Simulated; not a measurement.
# Nb2SnC (P6_3/mmc): band structure with r2SCAN

Aim: the band structure of Nb2SnC with r2SCAN.

All numbers are computed with an electronic-structure code; they aren't measurements. Logs are shortened: lines on timing, memory, paths and dates and some standing lists are left out, and cuts for length are marked.

## Step 1: The crystal as given

Symmetry: P6_3/mmc, No. 194, hexagonal system. The conventional cell has a = 3.283 Å, b = 3.283 Å, c = 13.769 Å, α = 90.00°, β = 90.00°, γ = 120.00°. Sn (site symmetry -6m2) has 6 Nb at 2.98 Å and 6 Sn at 3.28 Å as nearest neighbours. Around Nb (site symmetry 3m) lie 3 C at 2.22 Å. C (site symmetry -3m) has 6 Nb at 2.22 Å as nearest neighbours.

The cell comes from a database or a generator and needn't be the stable form of this composition.

## Step 2: Band structure, r2SCAN

input.yaml

```yaml
crystal:
  lattice:
    - [3.2832070688, 0.0, 0.0]
    - [-1.6416035344, 2.8433407275, 0.0]
    - [0.0, 0.0, 13.76861158]
  atoms:
    - { symbol: Sn, position: [0.6666666667, 0.3333333333, 0.25] }
    - { symbol: Sn, position: [0.3333333333, 0.6666666667, 0.75] }
    - { symbol: Nb, position: [0.6666666667, 0.3333333333, 0.91668429] }
    - { symbol: Nb, position: [0.6666666667, 0.3333333333, 0.58331571] }
    - { symbol: Nb, position: [0.3333333333, 0.6666666667, 0.41668429] }
    - { symbol: Nb, position: [0.3333333333, 0.6666666667, 0.08331571] }
    - { symbol: C, position: [0.0, 0.0, 0.5] }
    - { symbol: C, position: [0.0, 0.0, 0.0] }
hamiltonian:
  xc: r2scan
  pseudopotentials: { kind: paw }
kpoints:
  mp_grid: { grid: [9, 9, 2] }
  band_path:
    path:
      - [[0.0, 0.0, 0.0], [0.5, 0.0, 0.0], [0.3333333333, 0.3333333333, 0.0], [0.0, 0.0, 0.0], [0.0, 0.0, 0.5], [0.5, 0.0, 0.5], [0.3333333333, 0.3333333333, 0.5], [0.0, 0.0, 0.5]]
      - [[0.5, 0.0, 0.5], [0.5, 0.0, 0.0]]
      - [[0.3333333333, 0.3333333333, 0.0], [0.3333333333, 0.3333333333, 0.5]]
    npoints: 10
scf:
  occupations: { method: fermi_dirac, width: 0.05 }
  n_extra_bands: 20
output:
  forces: true
  stress: true
  eigenvalues: true
  fatbands: true
```

Potentials or basis: built-in PAW.

Run with:

```console
> dft run input.yaml --threads 4 --pin off --max-ram 11264MiB --backend cpu --events-out ev --progress --plain --runs-dir out
```

The log of the run:

```text
Warning: RAYON_NUM_THREADS=4 ignored (pool sized by the plan → 4); use --threads N
scf.n_extra_bands = 20 over 44 filled bands (N_el = 88.0): the run solves 64 bands
Engine: dft, x86_64-unknown-linux-gnu
Pseudopotentials: kind: paw
Pseudopotential: Sn, paw, valence charge 14, recommended cutoff 500 eV (meta_gga), Sn.paw
Pseudopotential: Nb, paw, valence charge 13, recommended cutoff 500 eV (meta_gga), Nb.paw
Pseudopotential: C, paw, valence charge 4, recommended cutoff 500 eV (meta_gga), C.paw
Functional definition: r2SCAN
  parameter k0 = 0.174
  parameter k1 = 0.065
  parameter a1 = 4.9479
  exchange = r2scan_x(k0 = k0, k1 = k1, a1 = a1)
  correlation = r2scan_c
Crystal: 8 atoms, lattice volume = 128.534 Å³
Basis set: ecut = 500 eV, 3201 PW (Γ), exchange–correlation on 96×96×432 points (64 copies of the dense FFT grid, shifted against one another)
Bands: 64, of which v1, the nominal top of the filled ones, is band 44 counted from 1 (43 counted from 0)
Symmetry: 24 space group operations
Space group: P63/mmc (ITA 194), of the structure as read, at distance tolerance 5.0e-5 Å
k-points: 24 of 162
Non-local potential: Sn, projectors of the file, l = 0: 2, l = 1: 2, l = 2: 2, l = 3: 2
Non-local potential: Nb, projectors of the file, l = 0: 3, l = 1: 2, l = 2: 2, l = 3: 1
Non-local potential: C, projectors of the file, l = 0: 2, l = 1: 2, l = 2: 1
PAW form: soft (Blöchl's): semilocal exchange-correlation on the pseudo side does not see the compensation charge
PAW frozen core: Sn, regenerated for the run's functional (the file was generated under x = pbe(κ = 0.804, μ = 0.2195149727645171), c = pbe(β = 0.06672455060314922))
PAW frozen core: Nb, regenerated for the run's functional (the file was generated under x = pbe(κ = 0.804, μ = 0.2195149727645171), c = pbe(β = 0.06672455060314922))
PAW frozen core: C, regenerated for the run's functional (the file was generated under x = pbe(κ = 0.804, μ = 0.2195149727645171), c = pbe(β = 0.06672455060314922))
PAW one-centre angular grid: Sn, 590 points (default); XC on 249 of its mesh's 2787 points in the sphere
PAW one-centre angular grid: Nb, 590 points (default); XC on 160 Gauss nodes
PAW one-centre angular grid: C, 302 points (default); XC on 239 of its mesh's 2573 points in the sphere
Initial density: superposition of atomic densities (neutral atoms: chi_scale 0, normalization atom), corrected by the library's trained network
Initial wavefunctions: pseudopotential atomic-orbital guess
Functional: x = r2scan, c = r2scan; τ floored in thin density (d = 2e-4 eV/Å³)
SCF iter   1: F=—  HF=-30838.994600 eV  |F-HF|=—  |Δ(HF+E_count)|=         —  Δρ=9.01e-3  dr2=1.18e-1  dr2_τ=2.87e-1  ethr=1.77e-3  ⟨swp⟩=5.9  Hψ=5927  notcnv=0  defer=21
preconditioner: auto → Kerker (q_TF=auto, 2.561 Å⁻¹)  [metal: Δε(μ)=0.056 eV  Ē_g=15.020 eV  σ=0.050 eV  W_gap=0.27  n_scr=40 (ndim 8)  ℏωp=24.5 eV  f_vac=0.000  D(μ)=3.95/eV (n_scr^D=28)]
SCF iter   2: F=—  HF=-30839.016637 eV  |F-HF|=—  |Δ(HF+E_count)|=   2.20e-2  Δρ=4.65e-3  dr2=1.99e-2  dr2_τ=2.15e-3  ethr=1.34e-4  ⟨swp⟩=2.0  Hψ=2436  notcnv=0  defer=252
SCF iter   3: F=—  HF=-30839.017678 eV  |F-HF|=—  |Δ(HF+E_count)|=   1.04e-3  Δρ=1.30e-3  dr2=1.40e-3  dr2_τ=9.47e-5  ethr=2.26e-5  ⟨swp⟩=2.2  Hψ=1949  notcnv=0  defer=252
SCF iter   4: F=—  HF=-30839.018268 eV  |F-HF|=—  |Δ(HF+E_count)|=   5.90e-4  Δρ=2.59e-4  dr2=9.03e-5  dr2_τ=6.71e-6  ethr=1.59e-6  ⟨swp⟩=2.0  Hψ=1691  notcnv=0  defer=252
SCF iter   5: F=—  HF=-30839.018316 eV  |F-HF|=—  |Δ(HF+E_count)|=   4.74e-5  Δρ=7.33e-5  dr2=1.21e-5  dr2_τ=8.23e-7  ethr=1.03e-7  ⟨swp⟩=2.8  Hψ=2226  notcnv=0  defer=252
SCF iter   6: F=—  HF=-30839.018317 eV  |F-HF|=—  |Δ(HF+E_count)|=   1.78e-6  Δρ=2.60e-5  dr2=1.41e-6  dr2_τ=3.29e-8  ethr=1.37e-8  ⟨swp⟩=2.0  Hψ=1952  notcnv=0  defer=252
SCF iter   7: F=—  HF=-30839.018318 eV  |F-HF|=—  |Δ(HF+E_count)|=   2.49e-7  Δρ=7.36e-6  dr2=1.55e-7  dr2_τ=2.82e-9  ethr=1.60e-9  ⟨swp⟩=2.0  Hψ=1648  notcnv=0  defer=252
SCF iter   8: F=-30839.018318 eV  HF=-30839.018318 eV  |F-HF|=4.78e-9  |Δ(HF+E_count)|=   1.30e-8  Δρ=2.20e-6  dr2=1.50e-8  dr2_τ=3.05e-10  ethr=1.14e-10  ⟨swp⟩=9.5  Hψ=6332  notcnv=0
SCF 1 converged in 8 iterations: F = -30839.018318 eV  dr2 = 1.50e-8
NSCF: frozen V_eff on 93 k-points
SCF converged after 8 iterations
Free energy (F): -30839.018318 eV
Harris-Foulkes:  -30839.018318 eV  (|F-HF|=4.78e-9)
Internal energy: -30838.985957 eV  (E = F + TS)
E sigma→0 (E₀):  -30839.002137 eV
Entropy (-TS):   -0.032361 eV (-4.045 meV/atom)
Fermi energy:    16.501516 eV
--- Per-component energies (eV) ---
  E_band       = -406.029323
  E_kinetic    = 2125.801343
  E_local      = -4412.309032  (includes V_loc(G=0)·N_el)
  E_nonlocal   = 461.958187
  E_hartree    = 1901.943620
  E_xc         = -1524.484231
  E_vxc        = -1288.519482  (∫ρ·V_xc dr)
  E_paw        = -20882.511928  (= ΣΔE_a)
  E_vpaw       = -1176.040049  (= ΣTr[D̂ρ^β])
  E_aug_tail   = 0.000023  (compensation charges beyond the density's cutoff)
  E_vtau       = 79.191971  (kinetic-family band-sum trace: ∫τ·v_τ [+ j·A + Jᵃ·Aᵃ] dr)
  E_ewald      = -8510.035309
  E_core_change = 0.651369  (= ΣΔE_core)
  E_smearing   = -0.032361  (= −TS)
  E_closure    = 0.000000  (closes the sum)
  Σ components = -30839.018318   (vs F -30839.018318, Δ=0.00e0)
--- Forces (eV/Å), atoms counted from 1 ---
  atom   1  Sn    -0.00000000    -0.00000000     0.00000000
  atom   2  Sn    -0.00000000     0.00000000     0.00000000
  atom   3  Nb    -0.00000000    -0.00000000     0.37152754
  atom   4  Nb    -0.00000000    -0.00000000    -0.37152754
  atom   5  Nb     0.00000000     0.00000000     0.37152754
  atom   6  Nb    -0.00000000     0.00000000    -0.37152754
  atom   7  C      0.00000000     0.00000000     0.00000000
  atom   8  C      0.00000000     0.00000000     0.00000000
  max |Σ_I F_I| component: 1.57e-16 eV/Å
--- Stress (GPa, compression-positive) ---
       -2.630320       0.000000       0.000000
        0.000000      -2.630320       0.000000
        0.000000       0.000000      -2.032072
  P = ⅓ Tr σ = -2.4309 GPa (-24.309 kbar)
--- Band table (eV; the first three rows and the last of 24) ---
  k-point 0: bands = ["-40.7154", "-40.7152", "-40.6000", "-40.5997", "-16.4577", "-16.4492", "-15.8731", "-15.8731", "-15.8730", "-15.8730", "-15.8172", "-15.8074", "-15.7669", "-15.7669", "-15.7669", "-15.7669", "-5.8433", "-5.8433", "-5.8433", "-5.8433", "-5.7521", "-5.7516", "-5.6634", "-5.6634", "-5.6634", "-5.6634", "3.6775", "3.9735", "5.4197", "6.0216", "9.6036", "10.4023", "11.9232", "11.9232", "11.9576", "11.9576", "12.5621", "13.4455", "15.6946", "15.6946", "15.7151", "15.7151", "15.9467", "16.2322", "17.0492", "17.0492", "17.3330", "17.3330", "18.5488", "18.5488", "18.6028", "18.6028", "19.5985", "19.6782", "20.1882", "21.5213", "21.5213", "22.4053", "22.6695", "22.6695", "22.8125", "24.6054", "24.6054", "25.8333"]
  k-point 1: bands = ["-40.7153", "-40.7153", "-40.5999", "-40.5999", "-16.4535", "-16.4535", "-15.8731", "-15.8731", "-15.8731", "-15.8731", "-15.8123", "-15.8123", "-15.7669", "-15.7669", "-15.7669", "-15.7669", "-5.8433", "-5.8433", "-5.8433", "-5.8433", "-5.7518", "-5.7518", "-5.6634", "-5.6634", "-5.6634", "-5.6634", "3.8071", "3.8071", "5.7281", "5.7281", "9.9768", "9.9768", "11.9402", "11.9402", "11.9402", "11.9402", "13.0224", "13.0224", "15.7051", "15.7051", "15.7051", "15.7051", "16.1069", "16.1069", "17.1836", "17.1836", "17.1836", "17.1836", "18.5763", "18.5763", "18.5763", "18.5763", "19.6270", "19.6270", "20.8798", "20.8798", "22.0089", "22.0089", "22.0089", "22.0089", "24.7531", "24.7531", "25.3102", "25.3102"]
  k-point 2: bands = ["-40.7068", "-40.7066", "-40.5975", "-40.5973", "-16.4428", "-16.4355", "-15.9598", "-15.9571", "-15.8956", "-15.8954", "-15.8130", "-15.8113", "-15.7907", "-15.7852", "-15.7694", "-15.7693", "-5.8481", "-5.8481", "-5.8205", "-5.8204", "-5.7370", "-5.7366", "-5.6758", "-5.6754", "-5.6663", "-5.6663", "3.8632", "4.1024", "5.6540", "6.1248", "9.9032", "10.6570", "11.3145", "11.7712", "12.0055", "12.0348", "13.1730", "13.4454", "15.2757", "15.3539", "15.8311", "15.8354", "15.8909", "16.2322", "16.3959", "16.9544", "17.0351", "17.3055", "18.6016", "18.6567", "18.6880", "18.7720", "20.2139", "20.4808", "20.6471", "20.8644", "21.5297", "22.3043", "22.7149", "22.7386", "23.2706", "23.2956", "23.9035", "24.1972"]
  k-point 23: bands = ["-40.6041", "-40.6041", "-40.6040", "-40.6040", "-16.3129", "-16.3129", "-16.3011", "-16.3011", "-16.3004", "-16.3004", "-16.0058", "-16.0058", "-15.8607", "-15.8607", "-15.8607", "-15.8607", "-5.7579", "-5.7579", "-5.7477", "-5.7477", "-5.7388", "-5.7388", "-5.7303", "-5.7303", "-5.6210", "-5.6210", "4.8232", "4.8232", "9.9821", "9.9821", "11.2321", "11.2321", "11.6359", "11.6359", "12.2376", "12.2376", "12.9638", "12.9638", "13.1195", "13.1195", "13.7731", "13.7731", "15.5018", "15.5018", "16.3349", "16.3349", "17.7517", "17.7517", "18.2606", "18.2606", "18.7673", "18.7673", "19.7758", "19.7758", "20.7134", "20.7134", "21.4894", "21.4894", "22.3892", "22.3892", "22.6574", "22.6574", "23.9059", "23.9059"]
```

Run time: 41 s. Hardware: 4 threads of Intel Xeon at 2.50GHz (Skylake/Cascade Lake), shared host; peak memory 1 GiB.

Results:

* Free energy: -30839.0183 eV
* Pressure: -2.4 GPa
* Largest force: 0.372 eV/Å
* Band gap on the k mesh: none (metal or under the smearing width)

Forces on the atoms (eV/Å):
```
Sn   0.000  0.000  0.000
Sn   0.000  0.000  0.000
Nb   0.000  0.000  0.372
Nb   0.000  0.000 -0.372
Nb   0.000  0.000  0.372
Nb   0.000  0.000 -0.372
C    0.000  0.000  0.000
C    0.000  0.000  0.000
```

Stress tensor (GPa, compression positive):
```
-2.63  0.00  0.00
 0.00 -2.63  0.00
 0.00  0.00 -2.03
```

Levels at the corners of the path, in eV from the Fermi level:
| point | band 42 | band 43 | band 44 | band 45 | band 46 | band 47 |
| --- | --- | --- | --- | --- | --- | --- |
| Γ | -0.79 | -0.55 | -0.27 | 0.55 | 0.55 | 0.83 |
| M | -2.68 | 0.54 | 0.92 | 1.42 | 1.46 | 1.77 |
| K | -2.93 | -1.73 | -0.02 | -0.02 | 0.01 | 0.88 |
| Γ | -0.79 | -0.55 | -0.27 | 0.55 | 0.55 | 0.83 |
| A | -0.80 | -0.39 | -0.39 | 0.68 | 0.68 | 0.68 |
| L | -2.71 | 0.87 | 0.87 | 1.21 | 1.21 | 1.93 |
| H | -2.73 | -1.00 | -1.00 | -0.17 | -0.17 | 1.25 |
| A | -0.80 | -0.39 | -0.39 | 0.68 | 0.68 | 0.68 |
| L | -2.71 | 0.87 | 0.87 | 1.21 | 1.21 | 1.93 |
| M | -2.68 | 0.54 | 0.92 | 1.42 | 1.46 | 1.77 |
| K | -2.93 | -1.73 | -0.02 | -0.02 | 0.01 | 0.88 |
| H | -2.73 | -1.00 | -1.00 | -0.17 | -0.17 | 1.25 |

Caveat: spin-orbit coupling is left out, which moves the levels of the heavy elements; the PAW data sets come from PBE, with cores solved anew for the run's functional, which leaves a small shift of forces and pressure.
